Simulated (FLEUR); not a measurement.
# CuO (Tenorite) (C2/c) in FLEUR: further runs, part 2 of 2

FLEUR MaX-R8.1 (later development tree). The steps go on from the part before.

## 3. Equation of state, LDA, 9.53 Å³/atom (volume scaled by 0.94)

Changes to inp.xml since step 2:

```diff
@@ -6,3 +6,3 @@
    <calculationSetup>
-      <cutoffs Kmax="5.08" Gmax="15.7" GmaxXC="15.7" numbands="0"/>
+      <cutoffs Kmax="5.21" Gmax="16.2" GmaxXC="16.2" numbands="0"/>
       <scfLoop itmax="60" minDistance="0.00001" maxIterBroyd="15" imix="Anderson" alpha="0.05" precondParam="0.0" spinf="2.0" sdNocoIR="T"/>
@@ -24,3 +24,3 @@
       <xi:include xmlns:xi="http://www.w3.org/2001/XInclude" href="sym.xml"> </xi:include>
-      <bulkLattice scale="1.0">
+      <bulkLattice scale="0.9795861087">
          <bravaisMatrix>
@@ -34,3 +34,3 @@
       <species name="Copper (Cu)" element="Cu" atomicNumber="29">
-         <mtSphere radius="1.93" gridPoints="639" logIncrement="0.019"/>
+         <mtSphere radius="1.88" gridPoints="639" logIncrement="0.019"/>
          <atomicCutoffs lmax="8" lnonsphr="8"/>
@@ -49,3 +49,3 @@
       <species name="Oxygen (O)" element="O" atomicNumber="8">
-         <mtSphere radius="1.48" gridPoints="489" logIncrement="0.022"/>
+         <mtSphere radius="1.43" gridPoints="489" logIncrement="0.022"/>
          <atomicCutoffs lmax="8" lnonsphr="8"/>
```

Potentials or basis: all-electron, FLAPW.

Run with:

```console
$ inpgen -f crystal.txt -profile fastHighL
$ # inp.xml edited to the form shown
$ fleur_MPI
```

Run time: 15 min. Hardware: 1 thread of Intel Xeon at 2.50GHz (Skylake/Cascade Lake), shared host; peak memory 0.11 GiB.

The run converged. Its results:

```yaml
Free_energy: -94003.2465 eV
Band_gap_on_the_k_mesh: none (metal or under the smearing width)
Valence_electrons_inside_the_program's_atomic_spheres: Cu 17.05; O 4.56 (radii Cu 1.88, O 1.43 bohr)
```

Caveat: the run has no spin polarisation; semilocal functionals often make such compounds metallic where correlation or magnetic order opens a gap, which also shifts bond lengths.

## 4. Equation of state, LDA, 9.73 Å³/atom (volume scaled by 0.96)

Changes to inp.xml since step 3:

```diff
@@ -24,3 +24,3 @@
       <xi:include xmlns:xi="http://www.w3.org/2001/XInclude" href="sym.xml"> </xi:include>
-      <bulkLattice scale="0.9795861087">
+      <bulkLattice scale="0.9864848297">
          <bravaisMatrix>
```

Run with:

```console
$ inpgen -f crystal.txt -profile fastHighL
$ # inp.xml edited to the form shown
$ fleur_MPI
```

Run time: 16 min. Hardware: 1 thread of Intel Xeon at 2.50GHz (Skylake/Cascade Lake), shared host; peak memory 0.11 GiB.

The run converged. Its results:

```
Free energy                                           : -94003.2455 eV
Band gap on the k mesh                                : none (metal or under the smearing width)
Valence electrons inside the program's atomic spheres : Cu 17.04; O 4.55 (radii Cu 1.88, O 1.43 bohr)
```

Caveat: the run has no spin polarisation; semilocal functionals often make such compounds metallic where correlation or magnetic order opens a gap, which also shifts bond lengths.

## 5. Equation of state, LDA, 10.13 Å³/atom

Changes to inp.xml since step 4:

```diff
@@ -24,3 +24,3 @@
       <xi:include xmlns:xi="http://www.w3.org/2001/XInclude" href="sym.xml"> </xi:include>
-      <bulkLattice scale="0.9864848297">
+      <bulkLattice scale="1.0000000000">
          <bravaisMatrix>
```

Run with:

```console
$ inpgen -f crystal.txt -profile fastHighL
$ # inp.xml edited to the form shown
$ fleur_MPI
```

It took 18 min on 1 thread of Intel Xeon at 2.50GHz (Skylake/Cascade Lake), shared host; peak memory 0.11 GiB.

It converged, with:

```
Free energy                                           : -94003.1838 eV
Band gap on the k mesh                                : none (metal or under the smearing width)
Valence electrons inside the program's atomic spheres : Cu 17.01; O 4.53 (radii Cu 1.88, O 1.43 bohr)
```

Caveat: the run has no spin polarisation; semilocal functionals often make such compounds metallic where correlation or magnetic order opens a gap, which also shifts bond lengths.

## 6. Equation of state, LDA, 10.54 Å³/atom (volume scaled by 1.04)

Changes to inp.xml since step 5:

```diff
@@ -24,3 +24,3 @@
       <xi:include xmlns:xi="http://www.w3.org/2001/XInclude" href="sym.xml"> </xi:include>
-      <bulkLattice scale="1.0000000000">
+      <bulkLattice scale="1.0131594038">
          <bravaisMatrix>
```

Potentials or basis: all-electron, FLAPW.

Run with:

```console
$ inpgen -f crystal.txt -profile fastHighL
$ # inp.xml edited to the form shown
$ fleur_MPI
```

Run time: 18 min. Hardware: 1 thread of Intel Xeon at 2.50GHz (Skylake/Cascade Lake), shared host; peak memory 0.12 GiB.

The run converged. Its results:

```
Free energy                                           : -94003.0561 eV
Band gap on the k mesh                                : none (metal or under the smearing width)
Valence electrons inside the program's atomic spheres : Cu 16.99; O 4.51 (radii Cu 1.88, O 1.43 bohr)
```

Caveat: the run has no spin polarisation; semilocal functionals often make such compounds metallic where correlation or magnetic order opens a gap, which also shifts bond lengths.

## 7. Equation of state, LDA, 10.74 Å³/atom (volume scaled by 1.06)

Changes to inp.xml since step 6:

```diff
@@ -24,3 +24,3 @@
       <xi:include xmlns:xi="http://www.w3.org/2001/XInclude" href="sym.xml"> </xi:include>
-      <bulkLattice scale="1.0131594038">
+      <bulkLattice scale="1.0196128224">
          <bravaisMatrix>
```

Run with:

```console
$ inpgen -f crystal.txt -profile fastHighL
$ # inp.xml edited to the form shown
$ fleur_MPI
```

Wall time 20 min (1 thread of Intel Xeon at 2.50GHz (Skylake/Cascade Lake), shared host); peak memory 0.12 GiB.

It converged, with:

```yaml
Free_energy: -94002.9720 eV
Band_gap_on_the_k_mesh: none (metal or under the smearing width)
Valence_electrons_inside_the_program's_atomic_spheres: Cu 16.98; O 4.50 (radii Cu 1.88, O 1.43 bohr)
```

Caveat: the run has no spin polarisation; semilocal functionals often make such compounds metallic where correlation or magnetic order opens a gap, which also shifts bond lengths.

## 8. Equation of state, LDA

No new run: the results of the series are fitted here.

Results:

* Equilibrium volume: 9.62 Å³/atom
* Bulk modulus at fixed shape and positions: 207 GPa
* Pressure derivative of the bulk modulus: 4.6 (rough: it moves with the points fitted)

Energy against volume, from the lowest point:
```
volume (Å³/atom)  energy (meV/atom)
           9.527               0.00
           9.730               0.24
          10.135              15.66
          10.540              47.61
          10.743              68.61
```

Caveat: the cell was scaled at fixed shape and fractional positions, which overstates the stiffness of a crystal with free parameters, most of all of layers and chains; the run has no spin polarisation.
